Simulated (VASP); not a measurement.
Al2O3:

```
Al O
1.0
     3.01748    0.00000    0.00000
    -1.50874    2.61322    0.00000
     0.00000    0.00000    7.57464
Al O
2 3
Direct
  0.00000 0.00000 0.72205
  0.00000 0.00000 0.27795
  0.00000 0.00000 0.50000
  0.66667 0.33333 0.80055
  0.33333 0.66667 0.19945
```

Measurements of this composition are mostly on another form, of space group No. 167.

- Program: VASP 6.6.1
- Task: single point
- Functional: PBE
- Potentials or basis: VASP PAW PBE potentials, release 64 (Al, O)
- Cutoff: 520 eV
- k mesh: 10 × 10 × 4
- Occupations: fermi-dirac, width 0.05 eV
- Spin: no spin polarisation

On this cell: pressure -0.5 GPa; largest force 0.091 eV/Å; band gap on the k mesh 2.29 eV, direct.

The same run follows on a disturbed copy (atoms moved at random, drawn with an rms of 0.05 Å):

```
Al O
1.0
     3.01748    0.00000    0.00000
    -1.50874    2.61322    0.00000
     0.00000    0.00000    7.57464
Al O
2 3
Direct
  0.00098 0.99982 0.71707
  0.00858 0.00974 0.28346
  0.00013 0.99387 0.50134
  0.68815 0.33219 0.80150
  0.32909 0.66704 0.19627
```

Q: What changes?

A: The energy moves by +25.1 meV/atom; pressure 1.4 GPa; largest force 2.322 eV/Å; band gap on the k mesh 2.97 eV, direct.

Forces in eV/Å, atoms in the order of the input:
```
Al   0.725 -0.108  2.203
Al  -0.237 -0.237 -1.843
O    0.023 -0.029 -0.660
O   -0.770  0.118 -0.637
O    0.259  0.255  0.936
```

Stress tensor (GPa, compression positive):
```
-2.86 -1.52 -2.02
-1.52 -2.55 -0.27
-2.02 -0.27  9.63
```

A k mesh can miss the band edges.

Time and hardware: of two timed runs behind this (PBE single point; inputs of 5 atoms), the shorter needed 73 s of wall time and the longer 4.3 min, on one MPI rank of AMD EPYC 7R43 (Zen 3). Launch command: `mpirun -np 1 vasp_std > vasp.out`. The hosts were shared with other jobs.
